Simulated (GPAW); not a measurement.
Au:

```
Au
1.0
    -1.65727    1.65727    1.65727
     1.65727   -1.65727    1.65727
     1.65727    1.65727   -1.65727
Au
1
Direct
  0.00000 0.00000 0.00000
```

This isn't the form of Au at room conditions, which is fcc.

| Quantity | Value |
| --- | --- |
| Program | GPAW 26.7.0 |
| Task | relaxation of cell and atoms |
| Functional | PBEsol |
| Dispersion | D4 |
| Potentials or basis | PAW data sets generated in the run's folder for this functional |
| Cutoff | 600 eV |
| Basis | pw |
| k mesh | 11 × 11 × 11 |
| Occupations | fermi-dirac, width 0.05 eV |
| Spin | no spin polarisation |

At the start: pressure -9.8 GPa; volume 18.21 Å³/atom.

Where does the relaxation end?

Over 4 steps the energy falls by 38.7 meV/atom and the volume is 17.04 Å³/atom (-6.4 %); space group Im-3m (No. 229, to 0.05 Å).

Step by step:
```csv
step,energy change (eV),largest force (eV/Å),pressure (GPa),volume (Å³)
1,0.0000,0.0000,-9.83,18.21
2,-0.0354,0.0000,-3.16,17.36
3,-0.0387,0.0000,0.49,16.99
4,-0.0387,0.0000,-0.02,17.04
```

Final structure:
```
CELL_PARAMETERS angstrom
-1.62109 1.62109 1.62109
1.62109 -1.62109 1.62109
1.62109 1.62109 -1.62109
ATOMIC_POSITIONS crystal
Au 0.00000 0.00000 0.00000
```

Caveat: with this Au data set, volumes or pressures lay over 1.5 % or 2 GPa off other programs in two to four cells of ten; the real-space grid changes only in steps as the cell moves; pairwise dispersion overbinds metals, which lowers pressure and volume.

The PBEsol+D4 cell relaxation behind this took 38 s of wall time on one thread of Arm Neoverse V1. The host was shared with other jobs, which can slow a run.
